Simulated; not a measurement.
Crystal: NaMgF3.

```
Mg Na F
1.0
     3.95084    0.00000    0.00000
     0.00000    3.95084    0.00000
     0.00000    0.00000    3.95084
Mg Na F
1 1 3
Direct
  0.50000 0.50000 0.50000
  0.00000 0.00000 0.00000
  0.00000 0.50000 0.50000
  0.50000 0.00000 0.50000
  0.50000 0.50000 0.00000
```

The cell comes from a database or a generator and needn't be the stable form of this composition.

Base run:

| Property | Result |
| --- | --- |
| Program | unnamed code |
| Functional | LDA |
| Potentials or basis | all-electron LAPW, scalar-relativistic |
| Cutoff | 340 eV |
| Density cutoff | 1359 eV |
| Basis error allowed | 0.002 eV/atom |
| k mesh | 7 × 7 × 7 |
| Occupations | fermi-dirac, width 0.05 eV |
| Spin | no spin polarisation |

Its results: band gap on the k mesh 5.66 eV, indirect (least direct gap 6.07 eV); pressure -6.4 GPa.

The run is repeated on the same cell with these changes: functional from LDA to r2SCAN. What comes out?

Band gap on the k mesh 6.86 eV, indirect (least direct gap 7.26 eV); pressure -3.6 GPa.

r2SCAN gives the wider gap, since meta-GGAs in the generalised Kohn-Sham scheme recover part of the derivative discontinuity.

A k mesh can miss the band edges.

Not every run made on this cell is shown here.

Wall time of the runs with 5 atoms in the input: LDA band structure, 12 s; r2SCAN band structure, 15 s. They ran on 4 threads of Intel Xeon at 2.5 GHz (Skylake/Cascade Lake). Each time covers all that its run computed. The hosts were shared with other jobs. The program was a development build.
